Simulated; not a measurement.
# RbInP2O7: checks on the settings of a gradient run

Aim: follow the field gradients at the nuclei of RbInP2O7 through further changes. The cell is a refined structure from the COD. Its positions were relaxed in an earlier run. Planned: a check of ecutwfc with accuracy with width.

Program: an electronic-structure code. Level of theory: DFT, PBE, plane-wave PAW, default files, scalar-relativistic, as far as a step names no other. These are calculated values, not measurements.

2 further runs of the same task are left out: 2 that didn't finish.

### Step 1. The structure to begin with

The structure is monoclinic, space group P2_1/c (No. 14). Conventional cell: a = 7.552 Å, b = 10.420 Å, c = 8.503 Å, α = 90.00°, β = 105.43°, γ = 90.00°. Around Rb (site symmetry 1) lie 9 O at 2.83 to 3.31 Å. In (site symmetry 1) has 6 O at 2.11 to 2.17 Å as nearest neighbours. P (site symmetry 1) has 4 O at 1.50 to 1.63 Å as nearest neighbours. P (site symmetry 1) is surrounded by 4 O at 1.52 to 1.63 Å. Around O (site symmetry 1) lie 1 P at 1.54 Å and 1 In at 2.17 Å. Around O (site symmetry 1) lie 2 P at 1.63 Å. O (site symmetry 1) is surrounded by 1 P at 1.54 Å and 1 In at 2.15 Å. Only part of the 11 independent sites is listed.

Coordinates:

```
Rb In P O
1.0
     7.55230    0.00000    0.00000
     0.00000   10.42010    0.00000
    -2.26264    0.00000    8.19602
Rb In P O
4 4 8 28
Direct
  0.31514 0.18726 0.45023
  0.68486 0.68726 0.04977
  0.68486 0.81274 0.54977
  0.31514 0.31274 0.95023
  0.73503 0.09842 0.25917
  0.26497 0.59842 0.24083
  0.26497 0.90158 0.74083
  0.73503 0.40158 0.75917
  0.63493 0.09610 0.82628
  0.36507 0.59610 0.67372
  0.36507 0.90390 0.17372
  0.63493 0.40390 0.32628
  0.94274 0.13840 0.69076
  0.05726 0.63840 0.80924
  0.05726 0.86160 0.30924
  0.94274 0.36160 0.19076
  0.51616 0.99287 0.71885
  0.48384 0.49287 0.78115
  0.48384 0.00713 0.28115
  0.51616 0.50713 0.21885
  0.84551 0.06938 0.81879
  0.15449 0.56938 0.68121
  0.15449 0.93062 0.18121
  0.84551 0.43062 0.31879
  0.95686 0.28277 0.72897
  0.04314 0.78277 0.77103
  0.04314 0.71723 0.27103
  0.95686 0.21723 0.22897
  0.57601 0.22922 0.75254
  0.42399 0.72922 0.74746
  0.42399 0.77078 0.24746
  0.57601 0.27078 0.25254
  0.13961 0.08621 0.73318
  0.86039 0.58621 0.76682
  0.86039 0.91379 0.26682
  0.13961 0.41379 0.23318
  0.82470 0.10141 0.52239
  0.17530 0.60141 0.97761
  0.17530 0.89859 0.47761
  0.82470 0.39859 0.02239
  0.63556 0.08820 0.00303
  0.36444 0.58820 0.49697
  0.36444 0.91180 0.99697
  0.63556 0.41180 0.50303
```

The earlier run gave: gap on the mesh 4.02 eV, largest force 0.015 eV/Å, pressure 2.7 GPa.

The printed gradients, by site:

| site | atoms | first shell | V_zz (10²¹ V/m²) | η | C_Q (MHz) |
| --- | --- | --- | --- | --- | --- |
| Rb | 1, 2, 3, 4 | 10 O at 2.83–3.52 Å; also 2 O at 3.84–4.01 Å | -3.61 | 0.07 | -11.6 (⁸⁷Rb) |
| In | 5, 6, 7, 8 | 6 O at 2.11–2.17 Å | -2.62 | 0.23 | -48.9 (¹¹⁵In) |
| P9 | 9, 10, 11, 12 | 4 O at 1.50–1.63 Å | 4.84 | 0.15 | – |
| P13 | 13, 14, 15, 16 | 4 O at 1.52–1.63 Å | 4.71 | 0.11 | – |
| O17 | 17, 18, 19, 20 | 1 P at 1.54 Å, 1 In at 2.17 Å, angle 130°; also 2 Rb at 2.86–3.13 Å | 9.73 | 0.40 | -6.02 (¹⁷O) |
| O21 | 21, 22, 23, 24 | 2 P at 1.63 Å, angle 125° | 12.72 | 0.57 | -7.87 (¹⁷O) |
| O25 | 25, 26, 27, 28 | 1 P at 1.54 Å, 1 In at 2.15 Å, angle 125°; also 1 Rb at 2.87 Å | 9.67 | 0.46 | -5.98 (¹⁷O) |
| O29 | 29, 30, 31, 32 | 1 P at 1.54 Å, 1 In at 2.15 Å, angle 130°; also 2 Rb at 2.83–3.04 Å | 9.25 | 0.47 | -5.72 (¹⁷O) |
| O33 | 33, 34, 35, 36 | 1 P at 1.53 Å, 1 In at 2.14 Å, angle 136°; also 2 Rb at 3.07–3.22 Å | 9.94 | 0.36 | -6.15 (¹⁷O) |
| O37 | 37, 38, 39, 40 | 1 P at 1.52 Å, 1 In at 2.16 Å, angle 157°; also 1 Rb at 3.22 Å | 10.92 | 0.11 | -6.76 (¹⁷O) |
| O41 | 41, 42, 43, 44 | 1 P at 1.50 Å, 1 In at 2.11 Å, angle 159°; also 1 Rb at 3.31 Å | 11.13 | 0.20 | -6.88 (¹⁷O) |

C_Q = eQV_zz/h, which is 24.18 MHz for Q = 1 b and V_zz = 10²¹ V/m²; η = (V_xx − V_yy)/V_zz. Quadrupole moments are those of Pyykkö's year-2017 table. A dash under C_Q marks elements without a common quadrupolar isotope.

### Step 2. A check on settings: basis.ecutwfc = 550 eV, accuracy = high, scf.occupations.width = 0.025

The input, input.yaml:

```yaml
crystal:
  lattice:
    - [7.5523, 0.0, 0.0]
    - [0.0, 10.4201, 0.0]
    - [-2.2626383858, 0.0, 8.1960157574]
  atoms:
    - { symbol: Rb, position: [0.3151444139, 0.1872570539, 0.4502341359] }
    - { symbol: Rb, position: [0.6848555861, 0.6872570539, 0.0497658641] }
    - { symbol: Rb, position: [0.6848555861, 0.8127429461, 0.5497658641] }
    - { symbol: Rb, position: [0.3151444139, 0.3127429461, 0.9502341359] }
    - { symbol: In, position: [0.7350300834, 0.0984215091, 0.2591725547] }
    - { symbol: In, position: [0.2649699166, 0.5984215091, 0.2408274453] }
    - { symbol: In, position: [0.2649699166, 0.9015784909, 0.7408274453] }
    - { symbol: In, position: [0.7350300834, 0.4015784909, 0.7591725547] }
    - { symbol: P, position: [0.6349331623, 0.0960969445, 0.8262751391] }
    - { symbol: P, position: [0.3650668377, 0.5960969445, 0.6737248609] }
    - { symbol: P, position: [0.3650668377, 0.9039030555, 0.1737248609] }
    - { symbol: P, position: [0.6349331623, 0.4039030555, 0.3262751391] }
    - { symbol: P, position: [0.9427426714, 0.1383961163, 0.6907558274] }
    - { symbol: P, position: [0.0572573286, 0.6383961163, 0.8092441726] }
    - { symbol: P, position: [0.0572573286, 0.8616038837, 0.3092441726] }
    - { symbol: P, position: [0.9427426714, 0.3616038837, 0.1907558274] }
    - { symbol: O, position: [0.5161569975, 0.9928737455, 0.7188511287] }
    - { symbol: O, position: [0.4838430025, 0.4928737455, 0.7811488713] }
    - { symbol: O, position: [0.4838430025, 0.0071262545, 0.2811488713] }
    - { symbol: O, position: [0.5161569975, 0.5071262545, 0.2188511287] }
    - { symbol: O, position: [0.8455130155, 0.0693832096, 0.8187891843] }
    - { symbol: O, position: [0.1544869845, 0.5693832096, 0.6812108157] }
    - { symbol: O, position: [0.1544869845, 0.9306167904, 0.1812108157] }
    - { symbol: O, position: [0.8455130155, 0.4306167904, 0.3187891843] }
    - { symbol: O, position: [0.9568560989, 0.2827713021, 0.728967069] }
    - { symbol: O, position: [0.0431439011, 0.7827713021, 0.771032931] }
    - { symbol: O, position: [0.0431439011, 0.7172286979, 0.271032931] }
    - { symbol: O, position: [0.9568560989, 0.2172286979, 0.228967069] }
    - { symbol: O, position: [0.5760144344, 0.2292200554, 0.7525359969] }
    - { symbol: O, position: [0.4239855656, 0.7292200554, 0.7474640031] }
    - { symbol: O, position: [0.4239855656, 0.7707799446, 0.2474640031] }
    - { symbol: O, position: [0.5760144344, 0.2707799446, 0.2525359969] }
    - { symbol: O, position: [0.1396072553, 0.0862066704, 0.7331755902] }
    - { symbol: O, position: [0.8603927447, 0.5862066704, 0.7668244098] }
    - { symbol: O, position: [0.8603927447, 0.9137933296, 0.2668244098] }
    - { symbol: O, position: [0.1396072553, 0.4137933296, 0.2331755902] }
    - { symbol: O, position: [0.8247037014, 0.1014063552, 0.522388429] }
    - { symbol: O, position: [0.1752962986, 0.6014063552, 0.977611571] }
    - { symbol: O, position: [0.1752962986, 0.8985936448, 0.477611571] }
    - { symbol: O, position: [0.8247037014, 0.3985936448, 0.022388429] }
    - { symbol: O, position: [0.6355606669, 0.0881965619, 0.0030318398] }
    - { symbol: O, position: [0.3644393331, 0.5881965619, 0.4969681602] }
    - { symbol: O, position: [0.3644393331, 0.9118034381, 0.9969681602] }
    - { symbol: O, position: [0.6355606669, 0.4118034381, 0.5030318398] }
kpoints:
  mp_grid: { grid: [3, 2, 3] }
scf:
  occupations: { method: fermi_dirac, width: 0.025 }
hamiltonian:
  xc: pbe
  pseudopotentials: { kind: paw }
output:
  forces: true
  stress: true
  populations: true
  efg:
    quadrupole_moments_barn: { Rb: 0.1335, In: 0.772, O: -0.02558 }
    contact_densities: true
  write_density: true
  write_potential: true
  elf: true
  volumetric_format: npy
basis:
  ecutwfc: "550 eV"
accuracy: high
```

On the command line:

```console
dft run input.yaml --threads 4 --pin off --max-ram 8192MiB --backend cpu --events-out ev --progress --plain --runs-dir out
```

The log of the run:

```text
Warning: RAYON_NUM_THREADS=4 ignored (pool sized by the plan → 4); use --threads N
Rb, In: output.efg is read without spin–orbit coupling, which moves field gradients at and beside such atoms by some per cent and up to a factor of two; PAW files take it under magnetization.noncollinear and magnetization.spin_orbit
Engine: dft, aarch64-unknown-linux-gnu
Pseudopotentials: kind: paw
Pseudopotential: Rb, paw, valence charge 9, recommended cutoff 420 eV (normal), Rb.paw
Pseudopotential: In, paw, valence charge 13, recommended cutoff 420 eV (normal), In.paw
Pseudopotential: P, paw, valence charge 5, recommended cutoff 420 eV (normal), P.paw
Pseudopotential: O, paw, valence charge 6, recommended cutoff 420 eV (normal), O.paw
Functional definition: PBE
  parameter kappa = 0.804
  parameter beta = 0.06672455060314922
  exchange = pbe_x(kappa = kappa, mu = beta*pi^2/3)
  correlation = pbe_c(beta = beta)
Crystal: 44 atoms, lattice volume = 644.991 Å³
Basis set: ecut = 550 eV, 18915 PW (Γ), exchange–correlation on 144×180×150 points (8 copies of the dense FFT grid, shifted against one another)
Bands: 192, of which v1, the nominal top of the filled ones, is band 148 counted from 1 (147 counted from 0)
Symmetry: 4 space group operations
Space group: P21/c (ITA 14), of the structure as read, at distance tolerance 8.6e-5 Å
k-points: 10 of 18
Non-local potential: Rb, projectors of the file, l = 0: 3, l = 1: 2, l = 2: 2
Non-local potential: In, projectors of the file, l = 0: 2, l = 1: 2, l = 2: 2, l = 3: 2
Non-local potential: P, projectors of the file, l = 0: 2, l = 1: 2, l = 2: 2
Non-local potential: O, projectors of the file, l = 0: 2, l = 1: 2, l = 2: 1
PAW form: soft (Blöchl's): semilocal exchange-correlation on the pseudo side does not see the compensation charge
PAW one-centre angular grid: Rb, 110 points (default); XC on 64 Gauss nodes
PAW one-centre angular grid: In, 590 points (default); XC on 64 Gauss nodes
PAW one-centre angular grid: P, 110 points (default); XC on 64 Gauss nodes
PAW one-centre angular grid: O, 110 points (default); XC on 64 Gauss nodes
Initial density: superposition of atomic densities (neutral atoms: chi_scale 0, normalization atom), corrected by the library's trained network
Initial wavefunctions: pseudopotential atomic-orbital guess
Functional: x = pbe(κ = 0.804, μ = 0.2195149727645171), c = pbe(β = 0.06672455060314922)
SCF iter   1: F=—  HF=-57419.923168 eV  |F-HF|=—  |Δ(HF+E_count)|=         —  Δρ=1.94e-3  dr2=1.63e-2  ethr=1.77e-3  ⟨swp⟩=7.8  Hψ=10130  notcnv=0  defer=213
preconditioner: auto → Resta (q_TF=auto, 2.396 Å⁻¹)  ε∞=3.2  [insulator: Δε(μ)=3.998 eV  Ē_g=16.938 eV  σ=0.025 eV  W_gap=1.00  n_scr=152 (ndim 8)  ℏωp=25.2 eV  f_vac=0.132  D(μ)=0.00/eV (n_scr^D=0)  ε∞_Penn≈3.2]
SCF iter   2: F=—  HF=-57419.924232 eV  |F-HF|=—  |Δ(HF+E_count)|=   1.06e-3  Δρ=1.03e-3  dr2=3.27e-3  ethr=5.51e-6  ⟨swp⟩=3.0  Hψ=4083  notcnv=0  defer=400
SCF iter   3: F=—  HF=-57419.926182 eV  |F-HF|=—  |Δ(HF+E_count)|=   1.95e-3  Δρ=3.98e-4  dr2=9.02e-4  ethr=1.10e-6  ⟨swp⟩=2.0  Hψ=2960  notcnv=0  defer=400
[... 5 lines left out ...]
SCF iter   8: F=-57419.926589 eV  HF=-57419.926589 eV  |F-HF|=1.58e-8  |Δ(HF+E_count)|=   1.70e-7  Δρ=2.01e-6  dr2=2.89e-8  ethr=3.38e-11  ⟨swp⟩=25.7  Hψ=19729  notcnv=0
SCF iter   9: F=—  HF=-57419.926589 eV  |F-HF|=—  |Δ(HF+E_count)|=   2.45e-8  Δρ=1.35e-6  dr2=8.78e-9  ethr=9.77e-12  ⟨swp⟩=2.0  Hψ=2920  notcnv=0
SCF iter  10: F=-57419.926589 eV  HF=-57419.926589 eV  |F-HF|=3.57e-10  |Δ(HF+E_count)|=  6.55e-11  Δρ=2.72e-7  dr2=4.17e-10  ethr=1.00e-12  ⟨swp⟩=8.4  Hψ=11995  notcnv=0
SCF 1 converged in 10 iterations: F = -57419.926589 eV  dr2 = 4.17e-10
SCF converged after 10 iterations
Free energy (F): -57419.926589 eV
Harris-Foulkes:  -57419.926589 eV  (|F-HF|=3.57e-10)
Internal energy: -57419.926589 eV  (E = F + TS)
E sigma→0 (E₀):  -57419.926589 eV
Fermi energy:    6.094852 eV
--- Per-component energies (eV) ---
[... 14 lines left out ...]
--- Forces (eV/Å), atoms counted from 1 ---
[... 49 lines left out ...]
            electrostatic potential = -621.091738 V   contact ρ = 2156.326584 e/Å³
  atom  19  O  V_zz =    +9.745181   η = 0.3948   by run symmetry: allowed   C_q = -6.0276 MHz
            electrostatic potential = -621.091738 V   contact ρ = 2156.326584 e/Å³
  atom  20  O  V_zz =    +9.745181   η = 0.3948   by run symmetry: allowed   C_q = -6.0276 MHz
            electrostatic potential = -621.091738 V   contact ρ = 2156.326584 e/Å³
  atom  21  O  V_zz =   +12.748160   η = 0.5680   by run symmetry: allowed   C_q = -7.8850 MHz
            electrostatic potential = -619.900852 V   contact ρ = 2155.998031 e/Å³
  atom  22  O  V_zz =   +12.748160   η = 0.5680   by run symmetry: allowed   C_q = -7.8850 MHz
            electrostatic potential = -619.900852 V   contact ρ = 2155.998031 e/Å³
  atom  23  O  V_zz =   +12.748160   η = 0.5680   by run symmetry: allowed   C_q = -7.8850 MHz
            electrostatic potential = -619.900852 V   contact ρ = 2155.998031 e/Å³
  atom  24  O  V_zz =   +12.748160   η = 0.5680   by run symmetry: allowed   C_q = -7.8850 MHz
            electrostatic potential = -619.900852 V   contact ρ = 2155.998031 e/Å³
  atom  25  O  V_zz =    +9.681643   η = 0.4564   by run symmetry: allowed   C_q = -5.9883 MHz
            electrostatic potential = -621.018439 V   contact ρ = 2156.597920 e/Å³
  atom  26  O  V_zz =    +9.681643   η = 0.4564   by run symmetry: allowed   C_q = -5.9883 MHz
            electrostatic potential = -621.018439 V   contact ρ = 2156.597920 e/Å³
  atom  27  O  V_zz =    +9.681643   η = 0.4564   by run symmetry: allowed   C_q = -5.9883 MHz
            electrostatic potential = -621.018439 V   contact ρ = 2156.597920 e/Å³
  atom  28  O  V_zz =    +9.681643   η = 0.4564   by run symmetry: allowed   C_q = -5.9883 MHz
            electrostatic potential = -621.018439 V   contact ρ = 2156.597920 e/Å³
  atom  29  O  V_zz =    +9.263069   η = 0.4701   by run symmetry: allowed   C_q = -5.7294 MHz
            electrostatic potential = -621.092541 V   contact ρ = 2156.450998 e/Å³
  atom  30  O  V_zz =    +9.263069   η = 0.4701   by run symmetry: allowed   C_q = -5.7294 MHz
            electrostatic potential = -621.092541 V   contact ρ = 2156.450998 e/Å³
  atom  31  O  V_zz =    +9.263069   η = 0.4701   by run symmetry: allowed   C_q = -5.7294 MHz
            electrostatic potential = -621.092541 V   contact ρ = 2156.450998 e/Å³
  atom  32  O  V_zz =    +9.263069   η = 0.4701   by run symmetry: allowed   C_q = -5.7294 MHz
            electrostatic potential = -621.092541 V   contact ρ = 2156.450998 e/Å³
  atom  33  O  V_zz =    +9.953830   η = 0.3573   by run symmetry: allowed   C_q = -6.1567 MHz
            electrostatic potential = -620.882412 V   contact ρ = 2156.219631 e/Å³
  atom  34  O  V_zz =    +9.953830   η = 0.3573   by run symmetry: allowed   C_q = -6.1567 MHz
            electrostatic potential = -620.882412 V   contact ρ = 2156.219631 e/Å³
  atom  35  O  V_zz =    +9.953830   η = 0.3573   by run symmetry: allowed   C_q = -6.1567 MHz
            electrostatic potential = -620.882412 V   contact ρ = 2156.219631 e/Å³
  atom  36  O  V_zz =    +9.953830   η = 0.3573   by run symmetry: allowed   C_q = -6.1567 MHz
            electrostatic potential = -620.882412 V   contact ρ = 2156.219631 e/Å³
  atom  37  O  V_zz =   +10.938199   η = 0.1121   by run symmetry: allowed   C_q = -6.7655 MHz
            electrostatic potential = -621.048599 V   contact ρ = 2155.790019 e/Å³
  atom  38  O  V_zz =   +10.938199   η = 0.1121   by run symmetry: allowed   C_q = -6.7655 MHz
            electrostatic potential = -621.048599 V   contact ρ = 2155.790019 e/Å³
  atom  39  O  V_zz =   +10.938199   η = 0.1121   by run symmetry: allowed   C_q = -6.7655 MHz
            electrostatic potential = -621.048599 V   contact ρ = 2155.790019 e/Å³
  atom  40  O  V_zz =   +10.938199   η = 0.1121   by run symmetry: allowed   C_q = -6.7655 MHz
            electrostatic potential = -621.048599 V   contact ρ = 2155.790019 e/Å³
  atom  41  O  V_zz =   +11.142053   η = 0.2018   by run symmetry: allowed   C_q = -6.8916 MHz
            electrostatic potential = -621.316030 V   contact ρ = 2155.486256 e/Å³
  atom  42  O  V_zz =   +11.142053   η = 0.2018   by run symmetry: allowed   C_q = -6.8916 MHz
            electrostatic potential = -621.316030 V   contact ρ = 2155.486256 e/Å³
  atom  43  O  V_zz =   +11.142053   η = 0.2018   by run symmetry: allowed   C_q = -6.8916 MHz
            electrostatic potential = -621.316030 V   contact ρ = 2155.486256 e/Å³
  atom  44  O  V_zz =   +11.142053   η = 0.2018   by run symmetry: allowed   C_q = -6.8916 MHz
            electrostatic potential = -621.316030 V   contact ρ = 2155.486256 e/Å³
--- Band table (eV; the first three rows and the last of 10) ---
[... 4 lines left out ...]
--- Löwdin populations: 44 sites ---
  site symbol       q [e]
[... 44 lines left out ...]
  spilling = 0.011837 (of n_electrons = 296.000000)
```

Run time: 95 s. Hardware: 4 threads of Arm Neoverse V1, shared host; peak memory 4.4 GiB.

The run ends with gap on the mesh 4.02 eV, largest force 0.015 eV/Å, pressure 2.7 GPa.

Beside the values of step 1 (V_zz in 10²¹ V/m²):

```
site          atoms  V_zz, PBE relaxed  V_zz, new settings  η, PBE relaxed  η, new settings
  Rb     1, 2, 3, …              -3.61               -3.60            0.07             0.08
  In     5, 6, 7, …              -2.62               -2.63            0.23             0.23
  P9   9, 10, 11, …               4.84                4.85            0.15             0.15
 P13  13, 14, 15, …               4.71                4.71            0.11             0.11
 O17  17, 18, 19, …               9.73                9.75            0.40             0.39
 O21  21, 22, 23, …              12.72               12.75            0.57             0.57
 O25  25, 26, 27, …               9.67                9.68            0.46             0.46
 O29  29, 30, 31, …               9.25                9.26            0.47             0.47
 O33  33, 34, 35, …               9.94                9.95            0.36             0.36
 O37  37, 38, 39, …              10.92               10.94            0.11             0.11
 O41  41, 42, 43, …              11.13               11.14            0.20             0.20
```

The sizes of the gradients above 0.15 moved by 0.1 % in the median, 0.3 % at the site that moves most (small gradients counted from 0.15; In, -2.622 to -2.631). The free energy moved by -4.0 meV/atom.

Density in a lattice plane of the grid's cell (edges 7.55 and 8.50 Å, at 0.088 of the third edge), which holds In and P and O.

Ten even steps from ' ' (0.00 e/Å³) to '@' (11.24 e/Å³):
```
                        ..::--..            
                          ....        ..    
                                  ..--==::  
      ::..                      ..::====::  
  ..--**==..                      ........  
  ..--++::                                  
    ....                                    
                                    ......  
                                  ::++==..  
                                  --++--    
                                  ....      
                                            
                                ....        
                              ::**++::      
                            ..++@@##::      
                            ..--==::        
                                            
                                            
                          ..----..          
                        ..==**==..          
```
Columns run along the first of these edges and rows up along the second, over one cell in 22 and 20 even steps from the bottom left corner. Atoms in the plane (fractional): In at (0.74, 0.26), P at (0.63, 0.83), O at (0.14, 0.73), O at (0.82, 0.52), O at (0.64, 0.00).

ELF in the same plane.

Ten even steps from '0' (0.00) to '9' (0.86):
```
2000000000279889721476
3002320000147886447998
2147874000123100798897
2589996100244102996696
5974896001456424688984
7977994002444421235531
5799951001332100013543
2355300000010000478985
1000002432000005996796
1000037885200017996896
0000268985100004899963
0000368851011001122210
0000134201464102222100
0000000015885121001210
0000000047874120001100
0000000146641121012101
0000000012200011111000
0000000000002566531000
0000000000048989962000
0000000000279737850000
```
Columns run along the first of these edges and rows up along the second, over one cell in 22 and 20 even steps from the bottom left corner. Atoms in the plane (fractional): In at (0.74, 0.26), P at (0.63, 0.83), O at (0.14, 0.73), O at (0.82, 0.52), O at (0.64, 0.00).

Both are smooth fields of the valence electrons: close to the nuclei they are not physical.

Outside the cores ELF peaks at 0.88 beside O, off the lines to its neighbours, 0.7 Å from O; 0.86 in the shell around O, 0.6 Å from O; 0.85 on the P–O line, 0.8 Å from P.

### Step 3. Results

```
                                                                                      quantity                                                                                                             value
                                                                                state (step 1)                                               gap on the mesh 4.02 eV, largest force 0.015 eV/Å, pressure 2.7 GPa
                                                              V_zz by site, step 1 (10²¹ V/m²)                                              O21 12.72, P9 4.84, Rb -3.61, In -2.62 (the largest of each element)
                                                                   largest C_Q in size, step 1                                                                                             48.9 MHz, ¹¹⁵In at In
step 2 (basis.ecutwfc = 550 eV, accuracy = high, scf.occupations.width = 0.025) against step 1  0.1 % in the median, 0.3 % at the site that moves most (small gradients counted from 0.15; In, -2.622 to -2.631)
```

In words: Site O21 (2 P at 1.63 Å, angle 125°) carries the largest gradient. The program warns that gradients near heavy atoms lack spin–orbit coupling.

These are semilocal Kohn-Sham gaps, which aren't the measured quantity. Such gaps usually fall short of the measured ones.
